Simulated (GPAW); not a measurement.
ZrS:

```xyz
2
Lattice="0.0000 2.6250 2.6250 2.6250 0.0000 2.6250 2.6250 2.6250 0.0000" Properties=species:S:1:pos:R:3 pbc="T T T"
Zr    0.0000    0.0000    0.0000
S     2.6250    2.6250    2.6250
```

| Property | Result |
| --- | --- |
| Program | GPAW 26.7.0 |
| Task | relaxation of cell and atoms |
| Functional | PBEsol |
| Dispersion | D3(BJ) |
| Potentials or basis | PAW data sets generated in the run's folder for this functional |
| Cutoff | 600 eV |
| Basis | pw |
| k mesh | 9 × 9 × 9 |
| Occupations | fermi-dirac, width 0.05 eV |
| Spin | no spin polarisation |

At the start: pressure -11.4 GPa; volume 18.09 Å³/atom.

Question: Where does the relaxation end?

Answer: Over 4 steps the energy falls by 55.9 meV/atom and the volume is 16.62 Å³/atom (-8.1 %); space group Fm-3m (No. 225, to 0.05 Å).

Step by step:
```csv
step,energy change (eV),largest force (eV/Å),pressure (GPa),volume (Å³)
1,0.0000,0.0000,-11.39,36.18
2,-0.0599,0.0000,-8.20,35.19
3,-0.1109,0.0000,1.09,33.00
4,-0.1118,0.0000,-0.08,33.24
```

Final structure:
```cif
data_structure
_symmetry_space_group_name_H-M 'P 1'
_symmetry_Int_Tables_number 1
_cell_length_a 3.6090
_cell_length_b 3.6090
_cell_length_c 3.6090
_cell_angle_alpha 60.000
_cell_angle_beta 60.000
_cell_angle_gamma 60.000
_cell_volume 33.24
loop_
_atom_site_label
_atom_site_type_symbol
_atom_site_fract_x
_atom_site_fract_y
_atom_site_fract_z
_atom_site_occupancy
Zr1 Zr 0.00000 0.00000 0.00000 1
S1 S 0.50000 0.50000 0.50000 1
```

Caveat: the real-space grid changes only in steps as the cell moves; pairwise dispersion overbinds metals, which lowers pressure and volume.

Run time: the PBEsol+D3(BJ) cell relaxation behind this (2 atoms in its input) took 62 s (wall time) on one thread of Arm Neoverse V2. The host was shared, so the time is rough.
